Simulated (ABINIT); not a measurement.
Runs of ABINIT 10.8.3 (patched build) on CSO. The structure is trigonal, space group R3m (No. 160). Conventional cell: a = 6.588 Å, b = 6.588 Å, c = 6.071 Å, α = 90.00°, β = 90.00°, γ = 120.00°. S (site symmetry 3m) is surrounded by 1 C at 1.56 Å. O (site symmetry 3m) has 1 C at 1.18 Å as nearest neighbours. C (site symmetry 3m) has 1 O at 1.18 Å as nearest neighbours. The cell comes from a database or a generator and needn't be the stable form of this composition.

```csv
level,potentials or basis,cutoff (eV),gap on the mesh (eV),pressure (GPa),largest force (eV/Å)
LDA,PseudoDojo NC SR LDA v0.4 stringent,1143,4.82,-2.3,(b)
LDA,PseudoDojo NC SR LDA v0.4.1 standard,952,4.82,-,1.35
LDA,PseudoDojo NC SR LDA v0.4.1 standard,1143,4.82,-2.3,1.36
PBEsol,PseudoDojo NC SR PBEsol v0.4.1 standard,1007,4.94,(a),1.05
```

Alike in all rows: task single point; no spin polarisation; cell as given; k mesh 5 × 5 × 5; smearing fermi-dirac 0.05 eV.

Estimate the missing entries.

(a) -0.9; (b) 1.27.

Caveats: an odd mesh through Γ misses points on the zone boundary, where band edges often lie; forces of over 1 eV/Å show positions far from the minimum, so gaps and moduli don't describe the material at rest.

Wall time of the runs with 3 atoms in the input: LDA single point (3 runs), 14 to 48 s each on 1 to 4 threads or MPI ranks; PBEsol single point, 18 s on 4 MPI ranks. They ran on Arm Neoverse V1 or Arm Neoverse V2. Launch command of the longest: `abinit run.abi > log 2>&1`. Each time covers all that its run computed. The hosts were shared with other jobs.
